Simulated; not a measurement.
# Formation energy of YbMn2Sb2

The computed numbers are results of PBE, scalar-relativistic (collinear spin) in a plane-wave PAW code at 420 eV, Γ-centred 8×8×4 mesh, 0.05 eV Gaussian smearing; PAW files: the program's generated set soft_2.

The chain of runs began from a cell as deposited in COD, expanded in volume.

It takes space group P-3m1 (No. 164, trigonal). Conventional cell: a = 4.443 Å, b = 4.443 Å, c = 7.279 Å, α = 90.00°, β = 90.00°, γ = 120.00°. Around Yb (site symmetry -3m) lie 6 Sb at 3.15 Å. Mn (site symmetry 3m) has 4 Sb at 2.65 to 2.74 Å as nearest neighbours. Sb (site symmetry 3m) has 4 Mn at 2.65 to 2.74 Å as nearest neighbours. (Shells end 15 % past the nearest neighbour.)

The elements were computed in their standard states with the same datasets, cutoff and functional. The compound's run is antiferromagnetic, with site spin moments Mn 3.76, -3.76 μB. Total energies depend on the potentials used, so only differences within one code and one set of settings carry meaning.

Energy of the relaxed cell (5 atoms, smearing extrapolated to zero): -34563.038 eV. Elements, in eV/atom: Yb -13795.026, Mn -3898.849, Sb -6484.489.

Question: What is the formation energy?

Answer: [-34563.038 − (1 × -13795.026 + 2 × -3898.849 + 2 × -6484.489)] / 5 = -0.27 eV/atom, or -26 kJ per mole of atoms.

The value is for 0 K, without zero-point energy. A negative value shows stability against the elements alone, not against other compounds or structures.

Without a U the 4f levels of Yb lie too near the Fermi level, so their share of the states there, and what hangs on it, is overstated. No spin–orbit coupling, a notable omission for heavy elements. The run wasn't fully tested for a lower electronic state. Site moments are of spin, integrated over atomic spheres. The relaxed cell is 6 % smaller in volume than the cell of this structure in the Crystallography Open Database (26.35 Å³/atom, 1979).

The run behind this (5 atoms in its input, 3 SCF iterations) needed 2.2 min of wall time on 4 threads of Arm Neoverse V1, with a peak memory of 1.5 GiB. Command: `dft run input.yaml --threads 4 --pin off --max-ram 7168MiB --backend cpu --events-out ev --progress --plain --runs-dir out`. The host was shared, so the time is rough. The program was a development build.
